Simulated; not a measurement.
# What DFT gives for ScAg4

```xyz
5
Lattice="0.0000 0.0000 4.0788 3.2952 -3.2952 2.0394 3.2952 3.2952 -2.0394" Properties=species:S:1:pos:R:3 pbc="T T T"
Ag    4.6133   -0.6590    2.0394
Ag    3.9543    1.3181    0.0000
Ag    1.9771    0.6590    2.0394
Ag    2.6362   -1.3181    4.0788
Sc    0.0000    0.0000    0.0000
```

Method: PBE, no spin polarisation; PAW, plane waves to 420 eV, 8×8×8 Γ-centred mesh, fermi-dirac occupations (width 0.1 eV), atoms fixed.

Q: What happens at the Fermi level?

A: It is a metal, with about 1.8 states/eV a cell as the mean within 0.25 eV of the Fermi level.

Q: Are the atoms at rest?

A: Nearly at rest: the largest force is 0.011 eV/Å.

Q: Is the cell too large or too small?

A: The pressure is 3.0 GPa (compression positive), so with the atoms held at these fractions the cell would first expand.

Q: Give the Bader charges.

A: Bader charges in e: Sc +1.51, Ag -0.38. In the mean Sc gives up most and Ag takes most.

Q: Describe some of the short contacts.

A: Ag–Ag at 2.92 Å: least valence density 0.21 e/Å³ and ELF 0.18 there. Ag–Sc at 2.92 Å: least valence density 0.17 e/Å³ and ELF 0.13 there. These are pseudo-fields; inside the PAW spheres they differ from the all-electron ones.

Origin: a database entry at a rescaled volume.

The run behind this (5 atoms in its input) took 65 s of wall time on one thread (processor not recorded). The program was a development build.
